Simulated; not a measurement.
Input and command of a plane-wave DFT calculation:

```yaml
crystal:
  lattice:
    - [2.0491811499, 1.1830952885, 8.296773407]
    - [-2.0491811499, 1.1830952885, 8.296773407]
    - [0.0, -2.3661905771, 8.296773407]
  atoms:
    - { symbol: Bi, position: [0.3927603374, 0.3927603374, 0.3927603374] }
    - { symbol: Te, position: [0.223383832, 0.223383832, 0.223383832] }
    - { symbol: Te, position: [0.9775738682, 0.9775738682, 0.9775738682] }
    - { symbol: Te, position: [0.8047809625, 0.8047809625, 0.8047809625] }
basis:
  ecutwfc: 420
kpoints:
  mp_grid: { grid: [12, 12, 12] }
hamiltonian:
  xc: pbe
scf:
  occupations: { method: gaussian, width: 0.15 }
output:
  forces: true
  stress: true
  eigenvalues: true
```

```bash
dft run input.yaml --threads 2 --pin off --max-ram 5120MiB --backend cpu --events-out ev --progress --plain --runs-dir out
```

Processor: Intel(R) Xeon(R) Platinum 8259CL CPU @ 2.50GHz (Skylake/Cascade Lake), 2 threads, on a host shared with other jobs.

How long does it run, and how much memory does it take?

About 33 s on 2 threads of Intel(R) Xeon(R) Platinum 8259CL CPU @ 2.50GHz (Skylake/Cascade Lake) (shared host), peak memory 0.87 GiB. It solves 38 bands at 189 k points (the mesh reduced by symmetry) with about 2331 plane waves, in 8 SCF iterations.
